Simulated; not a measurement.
Runs of the program on PbS (Galena). The structure is cubic, space group Fm-3m (No. 225). The conventional cell has a = 5.931 Å, b = 5.931 Å, c = 5.931 Å, α = 90.00°, β = 90.00°, γ = 90.00°. Around Pb (site symmetry m-3m) lie 6 S at 2.97 Å. S (site symmetry m-3m) is surrounded by 6 Pb at 2.97 Å.

```csv
task,level,potentials or basis,cell,cutoff (eV),smearing,points for each segment of the path,q mesh,gap on the mesh (eV),pressure (GPa),V0 of scaled cells (Å³/atom),relaxed volume (Å³/atom),B0 (GPa)
relaxation of cell and atoms,exchange-only PBE,built-in PAW,relaxed,420,fermi-dirac 0.05 eV,-,-,0.98,0.0,-,(b),-
band structure,BLYP,built-in PAW,as given,420,fermi-dirac 0.05 eV,14,-,0.50,5.9,-,-,-
equation of state,PBEsol,PseudoDojo PBEsol,as given,850,fermi-dirac 0.05 eV,-,-,-,-,(c),-,59
relaxation of cell and atoms,LDA,built-in PAW,relaxed,420,fermi-dirac 0.05 eV,-,-,0.06,0.0,-,24.95,-
equation of state,r2SCAN,built-in PAW,as given,500,fermi-dirac 0.05 eV,-,-,-,-,26.66,-,58
relaxation of cell and atoms,rPW86-PBE+rVV10,built-in PAW,relaxed,420,fermi-dirac 0.05 eV,-,-,-,0.0,-,(a),-
phonons,r2SCAN,built-in PAW,as given,500,fixed,8,2 × 2 × 2,0.61,-,-,-,-
relaxation of cell and atoms,RPBE+D4,built-in PAW,relaxed,420,fermi-dirac 0.05 eV,-,-,0.47,0.0,-,26.23,-
```

Alike in all rows: no spin polarisation; k mesh 8 × 8 × 8.

Question: Estimate the missing entries.

Answer: (a) 27.38; (b) 32.27; (c) 25.66.

Caveats: the PAW data sets come from PBE, with cores solved anew for the run's functional, which leaves a small shift of forces and pressure (some runs); spin-orbit coupling is left out, which as a rule narrows the gap of such compounds by several tenths of an eV (some runs); the plane-wave basis is chosen anew once the cell has moved, so the energies of steps on either side of that aren't comparable (some runs); the volume moved by over 15 % (some runs); the volume moved by +24 % from the deposited cell, more than functionals usually miss (some runs); the PAW data sets were made with another functional, which shifts forces and pressure a little (some runs).

A k mesh can miss the band edges, and the runs leave out spin-orbit coupling on Pb.

Runs at the PBE level aren't shown here.

Timing: 8 timed runs behind this took 1.7 s to 2.8 min of wall time each (median 3.7 s), on 2 threads of Arm Neoverse V2. For example: BLYP band structure (2 atoms), 1.7 s; RPBE+D4 cell relaxation (2 atoms), 2.5 s; LDA cell relaxation (2 atoms), 2.7 s; PBEsol equation of state (2 atoms), 11 s; r2SCAN equation of state (2 atoms), 13 s; r2SCAN phonon run, 2.8 min. Launch command of the longest: `dft run input.yaml --threads 2 --pin off --max-ram 5120MiB --backend cpu --events-out ev --progress --plain --runs-dir out`. The times give a sense of scale, and aren't a controlled comparison. The hosts were shared, so the times are rough. The program was a development build.
